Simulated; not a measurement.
InRh: equation of state with LDA

The system is InRh.

```
In Rh
1.0
     3.19600    0.00000    0.00000
     0.00000    3.19600    0.00000
     0.00000    0.00000    3.19600
In Rh
1 1
Direct
  0.50000 0.50000 0.50000
  0.00000 0.00000 0.00000
```

- Program: an electronic-structure code
- Task: equation of state
- Functional: LDA
- Potentials or basis: built-in PAW
- Cutoff: 420 eV
- Density cutoff: 1680 eV
- k mesh: 8 × 8 × 8
- Occupations: fermi-dirac, width 0.05 eV
- Spin: no spin polarisation

* Equilibrium volume: 15.78 Å³/atom
* Bulk modulus: 190 GPa
* Pressure derivative of the bulk modulus: 5.2

Energy against volume, from the lowest point:
| volume (Å³/atom) | energy (meV/atom) |
| --- | --- |
| 15.343 | 7.18 |
| 15.670 | 0.00 |
| 15.996 | 1.19 |
| 16.323 | 9.74 |
| 16.649 | 24.77 |
| 16.976 | 45.49 |
| 17.302 | 71.21 |

All runs of the series together: 24 s on 2 threads of Intel(R) Xeon(R) Processor @ 2.50GHz (Skylake/Cascade Lake), on a shared host.

LDA usually gives volumes a few per cent too small. Zero-point motion and thermal expansion aren't in these numbers.
